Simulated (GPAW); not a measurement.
# HfS2 in GPAW: convergence with density grid spacing (A)

The system is HfS2.

```
CELL_PARAMETERS angstrom
3.63966 0.00000 0.00000
-1.81983 3.15204 0.00000
0.00000 0.00000 6.05556
ATOMIC_POSITIONS crystal
Hf 0.00000 0.00000 0.00000
S 0.33333 0.66667 0.23605
S 0.66667 0.33333 0.76395
```

The cell is a database's computed one.

* Program: GPAW 26.7.0
* Task: convergence study
* Functional: r2SCAN
* Potentials or basis: GPAW PAW data sets (gpaw-data 1.2.1)
* Cutoff: 600 eV
* Basis: pw
* Grid spacing: 0.24 Å
* k mesh: 6 × 6 × 4
* Occupations: fermi-dirac, width 0.05 eV
* Spin: no spin polarisation

These are the settings of the first run; the series varies density grid spacing (A), with any setting tied to it.

Hardware: 1 thread of Arm Neoverse V1 (shared host).

The values tried are 0.24, 0.2, 0.17, 0.15, 0.13, 0.11, 0.09, loosest first. From which on does the energy stay within 1 meV/atom of the tightest run that finished?

From 0.2 on.

```tsv
density grid spacing (A)	energy less the tightest run, at zero smearing (meV/atom)	pressure (GPa)	SCF cycles	CPU time (s)	peak memory (GiB)
0.24	1.45	0.82	11	40	0.3
0.2	0.36	0.87	11	51	0.31
0.17	0.19	0.87	11	100	0.32
0.15	0.13	0.87	11	110	0.33
0.13	0.07	0.87	11	170	0.35
0.11	0.02	0.87	11	330	0.41
0.09	0.00	0.87	11	590	0.53
```

Against the tightest run, the pressure stays within 0.1 GPa from 0.24 on. The tightest run that finished is the yardstick and may itself not be fully converged.

Caveat, for the tightest run too: the PAW data sets were made with another functional, which shifts forces and pressure a little.
